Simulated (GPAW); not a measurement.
Crystal: PtSe2 (Sudovikovite).

```
CELL_PARAMETERS angstrom
3.72400 0.00000 0.00000
-1.86200 3.22508 0.00000
0.00000 0.00000 5.06200
ATOMIC_POSITIONS crystal
Pt 0.00000 0.00000 0.00000
Se 0.66667 0.33333 0.75000
Se 0.33333 0.66667 0.25000
```

```yaml
Program: GPAW 26.7.0
Task: relaxation of cell and atoms
Functional: PBEsol
Dispersion: D3(BJ)
Potentials_or_basis: PAW data sets generated in the run's folder for this functional
Cutoff: 600 eV
Basis: pw
k_mesh: 7 × 7 × 5
Occupations: fermi-dirac, width 0.05 eV
Spin: no spin polarisation
```

At the start: pressure -1.3 GPa; volume 20.27 Å³/atom.

Question: Where does the relaxation end?

Answer: Over 11 steps the energy falls by 31.4 meV/atom and the volume is 18.75 Å³/atom (-7.5 %); space group P-3m1 (No. 164, to 0.05 Å).

Step by step:
```tsv
step	energy change (eV)	largest force (eV/Å)	pressure (GPa)	volume (Å³)
1	0.0000	0.3870	-1.32	60.80
2	-0.0057	0.3523	-1.41	60.65
3	-0.0573	0.3357	-1.37	57.35
4	-0.0630	0.1751	-1.10	57.68
5	-0.0688	0.0444	-0.34	57.51
6	-0.0768	0.1122	1.16	56.77
7	-0.0816	0.1359	1.83	56.21
8	-0.0875	0.1003	1.95	55.74
9	-0.0922	0.0433	1.19	55.75
10	-0.0940	0.0098	0.26	56.10
11	-0.0941	0.0018	0.02	56.24
```

Final structure:
```
Pt Se
1.0
     3.73700    0.00000    0.00000
    -1.86850    3.23634    0.00000
     0.00000    0.00000    4.65010
Pt Se
1 2
Cartesian
  0.0000 0.0000 0.0000
  1.8685 1.0788 3.3877
  0.0000 2.1576 1.2624
```

Caveat: the real-space grid changes only in steps as the cell moves; pairwise dispersion overbinds metals, which lowers pressure and volume.

A run of the PBEsol+D3(BJ) cell relaxation behind this (3 atoms in its input) took 6 min on one thread of AMD EPYC 7R43 (Zen 3). The host was shared, so the time is rough.
